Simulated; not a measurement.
**How much do the gradients of SiO₂ depend on the method?**

Cell: a Materials Project structure (computed, not necessarily an observed phase) whose atoms were relaxed with PBE, the cell held.

```cif
data_SiO2
_symmetry_space_group_name_H-M 'P3_121'
_symmetry_Int_Tables_number 152
_cell_length_a 4.9150
_cell_length_b 4.9150
_cell_length_c 5.4313
_cell_angle_alpha 90.000
_cell_angle_beta 90.000
_cell_angle_gamma 120.000
loop_
_atom_site_label
_atom_site_type_symbol
_atom_site_symmetry_multiplicity
_atom_site_Wyckoff_symbol
_atom_site_fract_x
_atom_site_fract_y
_atom_site_fract_z
Si Si 3 a 0.5334 0.5334 0.0000
O O 6 c 0.2733 0.4103 0.7804
```

One atom of each set is listed.

First run. Method: Kohn–Sham DFT, PBE, plane waves and PAW, scalar-relativistic, 420 eV cutoff, Γ-centred 6×6×5 k-points, Fermi–Dirac smearing 0.01 eV.

| site | V_zz (10²¹ V/m²) | η |
| --- | --- | --- |
| Si | 0.70 | 0.50 |
| O | 9.38 | 0.24 |

Second run. The same atoms and settings, except that the functional is r2SCAN and the cutoff is 500 eV.

(1) Given the first result, estimate the second.

## Answers

(1) 

```json
{"site": "Si", "V_zz": "0.67", "η": "0.51", "change of V_zz": "-0.03"}
{"site": "O", "V_zz": "9.25", "η": "0.24", "change of V_zz": "-0.13"}
```

The largest change of V_zz is on O, from 9.38 to 9.25. In per cent, |V_zz| changes by -4 on Si, -1 on O (all sites that start above 0.5).

For the second run: The largest force is 0.3 eV/Å, so the atoms aren't at the calculated equilibrium and relaxing them would move these values.

Run times: of two timed runs behind this (inputs of 9 atoms), the shorter took 39 s of wall time and the longer 44 s, on one thread of Arm Neoverse V1. Launch command: `dft run input.yaml --threads 1 --pin off --max-ram 3072MiB --backend cpu --events-out ev --progress --plain --runs-dir out`. The hosts were shared, so the times are rough. The program was a development build.
